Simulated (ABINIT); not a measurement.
# K2Se (Fm-3m) in ABINIT: reference runs

How does K2Se come out in PBEsol? The cell is run as given.

Everything below comes from runs of ABINIT 10.8.3 (patched build). Logs are shortened: lines on timing, memory, paths and dates and some standing lists are left out, and cuts for length are marked. The log counts tension as positive stress, the text compression.

## Step 1: The structure

Symmetry: Fm-3m, No. 225, cubic system. The conventional cell has a = 7.676 Å, b = 7.676 Å, c = 7.676 Å, α = 90.00°, β = 90.00°, γ = 90.00°. Se (site symmetry m-3m) is surrounded by 8 K at 3.32 Å. K (site symmetry -43m) has 4 Se at 3.32 Å as nearest neighbours.

## Step 2: Single point, PBEsol

The input, run.abi:

```
# Pseudopotentials
pp_dirpath "./"
pseudos "Se.upf, K.upf"

# Structure
acell 5.4277516524 5.4277516524 5.4277516524 Angstrom
rprim
     0.0000000000     0.7071067812     0.7071067812
     0.7071067812     0.0000000000     0.7071067812
     0.7071067812     0.7071067812     0.0000000000
ntypat 2
znucl 34 19
natom 3
typat 1 2 2
xcart
     0.0000000000     0.0000000000     0.0000000000
    10.8791532995    10.8791532995    10.8791532995
     3.6263844332     3.6263844332     3.6263844332

# Plane-wave basis
ecut 43.0

# k points
kptopt 1
ngkpt 6 6 6
nshiftk 1
shiftk 0.0 0.0 0.0

# Exchange and correlation
ixc -116133

# Bands and occupations
nband 21
occopt 3
tsmear 0.00183747

# SCF cycle
nstep 100
tolvrs 1.0e-10

# Output
iomode 3
prtwf 0
prtden 0
prteig 0
prtebands 0
```

Potentials or basis: PseudoDojo NC SR PBEsol v0.4.1 standard.

Command:

```console
$ mpirun --bind-to none -np 4 abinit run.abi > log 2>&1
```

run.abo:

```text
.Version 10.8.3 of ABINIT
 Symmetries : space group Fm -3 m (#225); Bravais cF (face-center cubic)
================================================================================
 Values of the parameters that define the memory need of the present run
     intxc =       0    ionmov =       0      iscf =       7    lmnmax =       6
     lnmax =       6     mgfft =      64  mpssoang =       3    mqgrid =    3001
     natom =       3  nloc_mem =       1    nspden =       1   nspinor =       1
    nsppol =       1      nsym =      48    n1xccc =    2501    ntypat =       2
    occopt =       3   xclevel =       2
       mpw =       10296          nfft =      262144          nkpt =          16
================================================================================
================================================================================

--------------------------------------------------------------------------------
------------- Echo of variables that govern the present computation ------------
--------------------------------------------------------------------------------
 -outvars: echo values of preprocessed input variables --------
            acell      1.0256964102E+01  1.0256964102E+01  1.0256964102E+01 Bohr
              amu      7.89600000E+01  3.90983000E+01
             ecut      4.30000000E+01 Hartree
              ixc     -116133
         kptrlatt        6    0    0      0    6    0      0    0    6
          kptrlen      6.15417846E+01
            natom           3
            nband          21
            ngfft          64      64      64
             nkpt          16
            nstep         100
             nsym          48
           ntypat           2
           occopt           3
           prtden           0
        prtebands           0
           prteig           0
            prtwf           0
            rprim      0.0000000000E+00  7.0710678120E-01  7.0710678120E-01
                       7.0710678120E-01  0.0000000000E+00  7.0710678120E-01
                       7.0710678120E-01  7.0710678120E-01  0.0000000000E+00
          spgroup         225
           tolvrs      1.00000000E-10
           tsmear      1.83747000E-03 Hartree
            typat      1  2  2
           xangst      0.0000000000E+00  0.0000000000E+00  0.0000000000E+00
                       5.7570000001E+00  5.7570000001E+00  5.7570000001E+00
                       1.9190000000E+00  1.9190000000E+00  1.9190000000E+00
            xcart      0.0000000000E+00  0.0000000000E+00  0.0000000000E+00
                       1.0879153307E+01  1.0879153307E+01  1.0879153307E+01
                       3.6263844357E+00  3.6263844357E+00  3.6263844357E+00
             xred      0.0000000000E+00  0.0000000000E+00  0.0000000000E+00
                       7.5000000000E-01  7.5000000000E-01  7.5000000000E-01
                       2.5000000000E-01  2.5000000000E-01  2.5000000000E-01
            znucl       34.00000   19.00000

================================================================================

 chkinp: Checking input parameters for consistency.

================================================================================
== DATASET  1 ==================================================================

--- !DatasetInfo
iteration_state: {dtset: 1, }
dimensions: {natom: 3, nkpt: 16, mband: 21, nsppol: 1, nspinor: 1, nspden: 1, mpw: 10296, }
cutoff_energies: {ecut:  43.0, pawecutdg:  -1.0, }
electrons: {nelect:   3.40000000E+01, charge:   0.00000000E+00, occopt:   3.00000000E+00, tsmear:   1.83747000E-03, }
meta: {optdriver: 0, ionmov: 0, optcell: 0, iscf: 7, paral_kgb: 0, }
...

 Real(R)+Recip(G) space primitive vectors, cartesian coordinates (Bohr,Bohr^-1):
 R(1)=  0.0000000  7.2527689  7.2527689  G(1)= -0.0689392  0.0689392  0.0689392
 R(2)=  7.2527689  0.0000000  7.2527689  G(2)=  0.0689392 -0.0689392  0.0689392
 R(3)=  7.2527689  7.2527689  0.0000000  G(3)=  0.0689392  0.0689392 -0.0689392
 Unit cell volume ucvol=  7.6302982E+02 bohr^3
 Angles (23,13,12)=  6.00000000E+01  6.00000000E+01  6.00000000E+01 degrees

 getcut: wavevector=  0.0000  0.0000  0.0000  ngfft=  64  64  64
         ecut(hartree)=     43.000   => boxcut(ratio)=   2.11379

--- Pseudopotential description ------------------------------------------------
- pspini: atom type   1  psp file is ./Se.upf
12 -116133 2 -1 1198                          pspcod,pspxc,lmax,lloc,mmax
     nproj     2     2     2

- pspini: atom type   2  psp file is ./K.upf
12 -116133 2 -1 2250                          pspcod,pspxc,lmax,lloc,mmax
     nproj     2     2     2

   1.55817612E+03                                ecore*ucvol(ha*bohr**3)
--------------------------------------------------------------------------------

================================================================================

--- !BeginCycle
iteration_state: {dtset: 1, }
solver: {iscf: 7, nstep: 100, nline: 4, wfoptalg: 0, }
tolerances: {tolvrs: 1.00E-10, }
...

     iter   Etot(hartree)      deltaE(h)  residm     vres2
 ETOT  1  -177.99307068685    -1.780E+02 2.060E+00 3.310E+02
 ETOT  2  -181.04188696219    -3.049E+00 3.941E-02 2.585E+03
 ETOT  3  -181.15156994902    -1.097E-01 1.455E-02 1.035E+03
 ETOT  4  -181.20942741502    -5.786E-02 5.626E-03 1.940E+02
 ETOT  5  -181.22189847796    -1.247E-02 4.069E-03 1.755E+01
 ETOT  6  -181.22307388258    -1.175E-03 2.967E-03 5.048E-01
 ETOT  7  -181.22307004507     3.838E-06 1.600E-03 3.641E-01
 ETOT  8  -181.22308629995    -1.625E-05 2.674E-03 6.730E-02
 ETOT  9  -181.22308959273    -3.293E-06 1.660E-03 6.701E-03
 ETOT 10  -181.22309004167    -4.489E-07 1.381E-03 2.870E-05
 ETOT 11  -181.22309004375    -2.079E-09 4.726E-04 2.869E-06
 ETOT 12  -181.22309004390    -1.485E-10 2.743E-04 1.711E-07
 ETOT 13  -181.22309004390     1.108E-12 3.938E-05 6.521E-09
 ETOT 14  -181.22309004391    -1.506E-11 3.080E-05 3.885E-10
 ETOT 15  -181.22309004390     1.506E-11 3.554E-05 8.564E-12

 At SCF step   15       vres2   =  8.56E-12 < tolvrs=  1.00E-10 =>converged.

 Cartesian components of stress tensor (hartree/bohr^3)
  sigma(1 1)=  1.46417493E-05  sigma(3 2)=  0.00000000E+00
  sigma(2 2)=  1.46417493E-05  sigma(3 1)=  0.00000000E+00
  sigma(3 3)=  1.46417493E-05  sigma(2 1)=  0.00000000E+00

--- !ResultsGS
iteration_state: {dtset: 1, }
comment   : Summary of ground state results
lattice_vectors:
- [  0.0000000,   7.2527689,   7.2527689, ]
- [  7.2527689,   0.0000000,   7.2527689, ]
- [  7.2527689,   7.2527689,   0.0000000, ]
lattice_lengths: [  10.25696,   10.25696,   10.25696, ]
lattice_angles: [ 60.000,  60.000,  60.000, ] # degrees, (23, 13, 12)
lattice_volume:   7.6302982E+02
convergence: {deltae:  1.506E-11, res2:  8.564E-12, residm:  3.554E-05, diffor: null, }
etotal    :  -1.81223090E+02
entropy   :   0.00000000E+00
fermie    :   8.81098574E-02
cartesian_stress_tensor: # hartree/bohr^3
- [  1.46417493E-05,   0.00000000E+00,   0.00000000E+00, ]
- [  0.00000000E+00,   1.46417493E-05,   0.00000000E+00, ]
- [  0.00000000E+00,   0.00000000E+00,   1.46417493E-05, ]
pressure_GPa:  -4.3078E-01
xred      :
- [  0.0000E+00,   0.0000E+00,   0.0000E+00, Se]
- [  7.5000E-01,   7.5000E-01,   7.5000E-01,  K]
- [  2.5000E-01,   2.5000E-01,   2.5000E-01,  K]
cartesian_forces: # hartree/bohr
- [  9.28143882E-30,   9.28143882E-30,  -2.16566906E-29, ]
- [  9.28143882E-30,   0.00000000E+00,   6.18762588E-30, ]
- [ -1.85628776E-29,  -9.28143882E-30,   1.54690647E-29, ]
force_length_stats: {min:   1.11549012E-29, max:   2.58846962E-29, mean:   2.07878492E-29, }
...

 Integrated electronic density in atomic spheres:
 ------------------------------------------------
 Atom  Sphere_radius  Integrated_density
    1        2.00000         13.22234578
    2        2.00000          6.92264395
    3        2.00000          6.92264395
================================================================================

 ----iterations are completed or convergence reached----

 Mean square residual over all n,k,spin=   16.675E-08; max=  35.540E-06
 reduced coordinates (array xred) for    3 atoms
       0.000000000000      0.000000000000      0.000000000000
       0.750000000000      0.750000000000      0.750000000000
       0.250000000000      0.250000000000      0.250000000000
 rms dE/dt=  1.4884E-28; max dE/dt=  3.3658E-28; dE/dt below (all hartree)
    1       0.000000000000      0.000000000000      0.000000000000
    2      -0.000000000000     -0.000000000000      0.000000000000
    3      -0.000000000000     -0.000000000000      0.000000000000

 cartesian coordinates (angstrom) at end:
    1      0.00000000000000     0.00000000000000     0.00000000000000
    2      5.75700000012232     5.75700000012232     5.75700000012232
    3      1.91900000004077     1.91900000004077     1.91900000004077

 cartesian forces (hartree/bohr) at end:
    1      0.00000000000000     0.00000000000000    -0.00000000000000
    2      0.00000000000000     0.00000000000000     0.00000000000000
    3     -0.00000000000000    -0.00000000000000     0.00000000000000
 frms,max,avg= 1.2630438E-29 2.1656691E-29   0.000E+00  0.000E+00  0.000E+00 h/b

 cartesian forces (eV/Angstrom) at end:
    1      0.00000000000000     0.00000000000000    -0.00000000000000
    2      0.00000000000000     0.00000000000000     0.00000000000000
    3     -0.00000000000000    -0.00000000000000     0.00000000000000
 frms,max,avg= 6.4948326E-28 1.1136318E-27   0.000E+00  0.000E+00  0.000E+00 e/A
 length scales= 10.256964102479 10.256964102479 10.256964102479 bohr
              =  5.427751652400  5.427751652400  5.427751652400 angstroms
 Fermi (or HOMO) energy (hartree) =   0.08811   Average Vxc (hartree)=  -0.27634
 Eigenvalues (hartree) for nkpt=  16  k points:
 kpt#   1, nband= 21, wtk=  0.00463, kpt=  0.0000  0.0000  0.0000 (reduced coord)
  -1.60507   -1.60507   -1.60507   -1.60498   -1.60498   -1.02562   -1.02356   -0.42452
  -0.42452   -0.42452   -0.41782   -0.41782   -0.41782   -0.32312    0.04075    0.04075
   0.04075    0.12139    0.24003    0.24003    0.31429
      occupation numbers for kpt#   1
   2.00000    2.00000    2.00000    2.00000    2.00000    2.00000    2.00000    2.00000
   2.00000    2.00000    2.00000    2.00000    2.00000    2.00000    2.00000    2.00000
   2.00000    0.00000    0.00000    0.00000    0.00000
 prteigrs : prtvol=0 or 1, do not print more k-points.

--- !EnergyTerms
iteration_state     : {dtset: 1, }
comment             : Components of total free energy in Hartree
kinetic             :  9.89035998424647E+01
hartree             :  6.16383336090307E+01
xc                  : -3.66745039749225E+01
Ewald energy        : -8.80672002088765E+01
psp_core            :  2.04209073313485E+00
local_psp           : -1.75075946128932E+02
non_local_psp       : -4.39894639157846E+01
internal            : -1.81223090043885E+02
'-kT*entropy'       : -1.01410670077055E-11
total_energy        : -1.81223090043895E+02
total_energy_eV     : -4.93133149987463E+03
band_energy         : -2.56278025874563E+01
...

 Cartesian components of stress tensor (hartree/bohr^3)
  sigma(1 1)=  1.46417493E-05  sigma(3 2)=  0.00000000E+00
  sigma(2 2)=  1.46417493E-05  sigma(3 1)=  0.00000000E+00
  sigma(3 3)=  1.46417493E-05  sigma(2 1)=  0.00000000E+00

-Cartesian components of stress tensor (GPa)         [Pressure= -4.3078E-01 GPa]
- sigma(1 1)=  4.30775138E-01  sigma(3 2)=  0.00000000E+00
- sigma(2 2)=  4.30775138E-01  sigma(3 1)=  0.00000000E+00
- sigma(3 3)=  4.30775138E-01  sigma(2 1)=  0.00000000E+00

== END DATASET(S) ==============================================================
================================================================================

 -outvars: echo values of variables after computation  --------
            acell      1.0256964102E+01  1.0256964102E+01  1.0256964102E+01 Bohr
           etotal     -1.8122309004E+02
            fcart      9.2814388232E-30  9.2814388232E-30 -2.1656690588E-29
                       9.2814388232E-30  0.0000000000E+00  6.1876258822E-30
                      -1.8562877646E-29 -9.2814388232E-30  1.5469064705E-29
            rprim      0.0000000000E+00  7.0710678120E-01  7.0710678120E-01
                       7.0710678120E-01  0.0000000000E+00  7.0710678120E-01
                       7.0710678120E-01  7.0710678120E-01  0.0000000000E+00
           strten      1.4641749335E-05  1.4641749335E-05  1.4641749335E-05
                       0.0000000000E+00  0.0000000000E+00  0.0000000000E+00
           xangst      0.0000000000E+00  0.0000000000E+00  0.0000000000E+00
                       5.7570000001E+00  5.7570000001E+00  5.7570000001E+00
                       1.9190000000E+00  1.9190000000E+00  1.9190000000E+00
             xred      0.0000000000E+00  0.0000000000E+00  0.0000000000E+00
                       7.5000000000E-01  7.5000000000E-01  7.5000000000E-01
                       2.5000000000E-01  2.5000000000E-01  2.5000000000E-01
 Calculation completed.
```

Run time: 44 s. Hardware: 4 MPI ranks of Arm Neoverse V2, shared host; peak memory 0.6 GiB.

Results:

| Property | Result |
| --- | --- |
| Free energy | -4931.3315 eV |
| Pressure | -0.4 GPa |
| Band gap on the k mesh | 2.06 eV, indirect (least direct gap 2.19 eV) |
| Valence electrons inside the program's atomic spheres | Se 13.22; K 6.92 |

Levels at points of the mesh, in eV from the valence-band top:
| k point | band 13 | band 14 | band 15 | band 16 | band 17 | band 18 | band 19 | band 20 | band 21 |
| --- | --- | --- | --- | --- | --- | --- | --- | --- | --- |
| (0.00, 0.00, 0.00) | -12.61 | -10.04 | -0.14 | -0.14 | -0.14 | 2.06 | 5.29 | 5.29 | 7.31 |
| (0.50, 0.00, 0.00) | -12.71 | -9.87 | -0.67 | -0.03 | -0.03 | 4.44 | 4.61 | 5.49 | 5.49 |
| (0.50, 0.50, 0.00) | -12.56 | -9.83 | -0.77 | 0.00 | 0.00 | 3.29 | 4.90 | 6.37 | 6.50 |

(Continued in part 2 of 2.)
